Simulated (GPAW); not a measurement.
The system is Te2Mo.

```
CELL_PARAMETERS angstrom
3.51820 0.00000 0.00000
-1.75910 3.04685 0.00000
0.00000 0.00000 13.97360
ATOMIC_POSITIONS crystal
Te 0.66667 0.33333 0.37900
Te 0.33333 0.66667 0.87900
Te 0.33333 0.66667 0.62100
Te 0.66667 0.33333 0.12100
Mo 0.66667 0.33333 0.75000
Mo 0.33333 0.66667 0.25000
```

- Program: GPAW 26.7.0
- Task: relaxation of cell and atoms
- Functional: RPBE
- Dispersion: D3
- Potentials or basis: the program's PAW data sets (release 1.2.1) made for this functional
- Cutoff: 600 eV
- Basis: pw
- k mesh: 5 × 5 × 2
- Occupations: fermi-dirac, width 0.05 eV
- Spin: no spin polarisation

At the start: pressure 1.9 GPa; volume 24.96 Å³/atom.

Question: Where does the relaxation end?

Answer: Over 6 steps the energy falls by 3.3 meV/atom and the volume is 25.57 Å³/atom (+2.4 %); space group P6_3/mmc (No. 194, to 0.05 Å).

Step by step:
```csv
step,energy change (eV),largest force (eV/Å),pressure (GPa),volume (Å³)
1,0.0000,0.1747,1.91,149.79
2,-0.0049,0.1107,1.56,150.11
3,-0.0129,0.0845,0.45,151.27
4,-0.0138,0.0956,0.33,151.50
5,-0.0185,0.0956,-0.14,152.95
6,-0.0198,0.0494,-0.13,153.43
```

Final structure:
```cif
data_structure
_symmetry_space_group_name_H-M 'P 1'
_symmetry_Int_Tables_number 1
_cell_length_a 3.5536
_cell_length_b 3.5536
_cell_length_c 14.0296
_cell_angle_alpha 90.000
_cell_angle_beta 90.000
_cell_angle_gamma 120.000
_cell_volume 153.43
loop_
_atom_site_label
_atom_site_type_symbol
_atom_site_fract_x
_atom_site_fract_y
_atom_site_fract_z
_atom_site_occupancy
Te1 Te 0.66667 0.33333 0.37884 1
Te2 Te 0.33333 0.66667 0.87884 1
Te3 Te 0.33333 0.66667 0.62116 1
Te4 Te 0.66667 0.33333 0.12116 1
Mo1 Mo 0.66667 0.33333 0.75000 1
Mo2 Mo 0.33333 0.66667 0.25000 1
```

Caveat: the k mesh is coarse; the real-space grid changes only in steps as the cell moves.

Time and hardware: the RPBE+D3 cell relaxation behind this (6 atoms in its input) took 3.5 min (wall time) on one thread of Arm Neoverse V2. The host was shared with other jobs, which can slow a run.
